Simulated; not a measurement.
**Li$_{3}$Sb: a fit and a missing row**

Li$_{3}$Sb, Fm-3m, a = 6.548 Å. The structure is a COD entry; whether it is the stable form wasn't checked. The program: PBE, PAW, 420 eV, Γ-centred 8×8×8 mesh on 4 atoms, Gaussian smearing 0.02 eV; no spin polarisation. Symmetry fixes shape and atoms, so the cell is only scaled; pressure is positive in compression.

```
V (Å³/atom) P (GPa)
     15.438     5.36
     15.965     3.72
     16.491     2.31
     17.017     1.09
     17.543     0.04
     18.070        ?
     18.596    -1.66
     19.298    -2.55
```

Question: Take V0 = 17.543 Å³/atom, count pressures from its P0 = 0.04 GPa, fit the third-order Birch–Murnaghan form to the other rows, and predict the missing pressure.

Answer: With the Eulerian strain f = ½[(V0/V)^(2/3) − 1] and y = (P − P0)/[3f(1 + 2f)^(5/2)], the form is the line y = B0 + 1.5 B0 (B0′ − 4) f. Rows (f, y): 0.04448, 32.2; 0.03243, 32.3; 0.02104, 32.4; 0.01025, 32.5; -0.01906, 32.8; -0.03079, 32.9. Means f = 0.009725, y = 32.517; Σ(Δf)² = 0.004322, ΣΔfΔy = -0.04094; the slope is their ratio. y = 32.61 − 9.473 f GPa, so B0 = 32.6 GPa and B0′ = 4 + 2 × (-9.473)/(3 × 32.61) = 3.81. At V = 18.070, f = -0.00977, y = 32.70 and P = -0.87 GPa. The run gave -0.87 GPa, the same to the digits shown.

Wall times with 4 atoms in the input, where recorded: PBE cell relaxation, 2 s on 2 threads of Intel Xeon 6975P-C (Granite Rapids); PBE single point (7 runs), 2 to 2.9 s each on one thread of Arm Neoverse V1. The times give a sense of scale, and aren't a controlled comparison. The hosts were shared, and the program was a development build.
